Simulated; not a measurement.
Input and command of a plane-wave DFT calculation:

```yaml
crystal:
  lattice:
    - [0.0, 4.0263163774, 4.4177033698]
    - [2.3690654962, 0.0, 4.4177033698]
    - [2.3690654962, 4.0263163774, 0.0]
  atoms:
    - { symbol: Al, position: [0.2249172653, 0.3769456173, -0.0668939327] }
    - { symbol: Al, position: [0.4209883337, 0.0790116663, 0.4209883337] }
    - { symbol: Al, position: [0.1709883337, 0.8290116663, 0.1709883337] }
    - { symbol: Al, position: [0.8290116663, 0.1709883337, 0.8290116663] }
    - { symbol: Ru, position: [0.75, 0.75, 0.75] }
    - { symbol: Ru, position: [0.5, 0.5, 0.5] }
basis:
  ecutwfc: 420
kpoints:
  mp_grid: { grid: [10, 10, 10] }
hamiltonian:
  xc: pbe
scf:
  occupations: { method: gaussian, width: 0.03 }
output:
  forces: true
  stress: true
  eigenvalues: true
```

```bash
dft run input.yaml --threads 2 --pin off --max-ram 5120MiB --backend cpu --events-out ev --progress --plain --runs-dir out
```

Processor: Intel(R) Xeon(R) Processor @ 2.70GHz, 2 threads, on a host shared with other jobs.

Task: How long does it run, and how much memory does it take?

Result: About 76 s on 2 threads of Intel(R) Xeon(R) Processor @ 2.70GHz, on a shared host, peak memory 1.1 GiB. It solves 28 bands at 504 k points (the mesh reduced by the symmetry that the task leaves, which can be less than the crystal's) with about 1633 plane waves, in 7 SCF iterations.
